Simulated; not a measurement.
Input of a run:

input.yaml

```yaml
crystal:
  lattice:
    - [3.63966418, 0.0, 0.0]
    - [-1.81983209, 3.1520416411, 0.0]
    - [0.0, 0.0, 6.05556247]
  atoms:
    - { symbol: Hf, position: [0.0, 0.0, 0.0] }
    - { symbol: S, position: [0.3333333333, 0.6666666667, 0.23604795] }
    - { symbol: S, position: [0.6666666667, 0.3333333333, 0.76395205] }
kpoints:
  mp_grid: { grid: [8, 8, 5] }
scf:
  occupations: { method: fermi_dirac, width: 0.05 }
hamiltonian:
  xc: pbesol
  pseudopotentials: { kind: all_electron, lapw: { basis_error: 0.002 } }
  hubbard:
    sites: [{ species: Hf, l: d, u_eff: 4 }]
    double_counting: fll
    projectors: ortho-atomic
output:
  forces: true
  stress: true
  eigenvalues: true
  dos: { projected: false, de: 0.2, e_range: [-14, 8] }
  hubbard: {}
```

Potentials or basis: all-electron LAPW, scalar-relativistic.

Command:

```console
$ dft run input.yaml --threads 2 --pin off --max-ram 8192MiB --backend cpu --events-out ev --progress --plain --runs-dir out
```

(1) Estimate the pressure.

(2) What does it give for the band gap on the k mesh?

Answers

(1) 2.6 GPa.

(2) 1.74 eV, indirect (least direct gap 2.45 eV).

Caveat: spin-orbit coupling is left out, which moves the levels of the heavy elements; an odd mesh through Γ misses points on the zone boundary, where band edges often lie; this functional lacks dispersion, which binds the layers, so the pressure and a relaxed spacing across them are unreliable.

The gap isn't set beside the measured one, since this odd mesh misses points on the zone boundary.

Time and hardware: the run behind this (3 atoms in its input) needed 28 s on 2 threads of Intel Xeon at 2.5 GHz (Skylake/Cascade Lake), with a peak memory of 0.44 GiB. The host was shared with other jobs. The program was a development build.
